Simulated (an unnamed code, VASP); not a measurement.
## One calculation of AlCu, two programs

File INCAR:

```
SYSTEM = AlCu
PREC = Accurate ; ENCUT = 520
EDIFF = 1E-6 ; ISMEAR = 0
SIGMA = 0.1 ; LREAL = .False.
LASPH = .True. ; NELM = 100
ALGO = Normal ; ISIF = 2
LWAVE = .False. ; LCHARG = .True.
GGA = PS ; LELF = .True.
LVHAR = .True. ; NBANDS = 14
```

KPOINTS

```
Automatic mesh
0
Gamma
  12 12 12
  0 0 0
```

Contents of POSCAR:

```
AlCu
1.0
    3.0109378403     -0.0073139220      0.0021282314
   -0.0073139220      3.0124665699     -0.0095021035
    0.0021282314     -0.0095021035      3.0341685351
Al Cu
1 1
Direct
    0.0093444257     -0.0020950729      0.0029057461
    0.4906555743      0.5020950729      0.4970942539
```

Input for the unnamed code:

```yaml
crystal:
  lattice:
    - [3.0109378403, -0.007313922, 0.0021282314]
    - [-0.007313922, 3.0124665699, -0.0095021035]
    - [0.0021282314, -0.0095021035, 3.0341685351]
  atoms:
    - { symbol: Al, position: [0.0093444257, -0.0020950729, 0.0029057461] }
    - { symbol: Cu, position: [0.4906555743, 0.5020950729, 0.4970942539] }
basis:
  ecutwfc: 420
kpoints:
  mp_grid: { grid: [12, 12, 12] }
hamiltonian:
  xc: pbesol
scf:
  occupations: { method: gaussian, width: 0.1 }
output:
  forces: true
  stress: true
  eigenvalues: true
```

Change from the starting cell: all atoms moved at random, cell strained at random.

Alike in both runs: task single point; functional PBEsol; k mesh 12 × 12 × 12; occupations gaussian, width 0.1 eV; no spin polarisation.

|  | VASP | unnamed code |
| --- | --- | --- |
| version | VASP 6.6.1 | unnamed code |
| potentials or method | VASP PAW PBE potentials, release 64 (Al, Cu) | scalar-relativistic, plane waves, PAW |
| plane-wave cutoff (eV) | 520 | 420 |
| valence electrons in the cell | 14 | 22 |

|  | VASP | unnamed code | unnamed code less VASP |
| --- | --- | --- | --- |
| gap on the k mesh at the Fermi level (eV) | none | none | - |
| pressure (GPa) | -6.0 | -6.9 | -0.88 |
| largest component of the traceless stress (GPa) | 0.17 | 0.16 | -0.006 |
| rms of the force components (eV/Å) | 0.116 | 0.115 | -0.0009 |

Atom by atom the forces differ by 0.001 eV/Å (rms over components). A gap of «none» marks a metal or a gap that the smearing closes. The two sets of potentials don't hold the same shells in valence.

Caveats: the PAW data sets were made with another functional, which shifts forces and pressure a little (VASP).

How long it took:

- unnamed code: 54 s of wall time on 1 thread (processor not recorded), started by `dft run input.yaml --threads 1 --pin off --max-ram 1331MiB --backend cpu --events-out ev --progress --plain --runs-dir out`.

Each time is that of a single run on a shared host, so it is rough. A run may also have computed things that aren't shown. The unnamed code was a development build. These times show the scale of the cost.
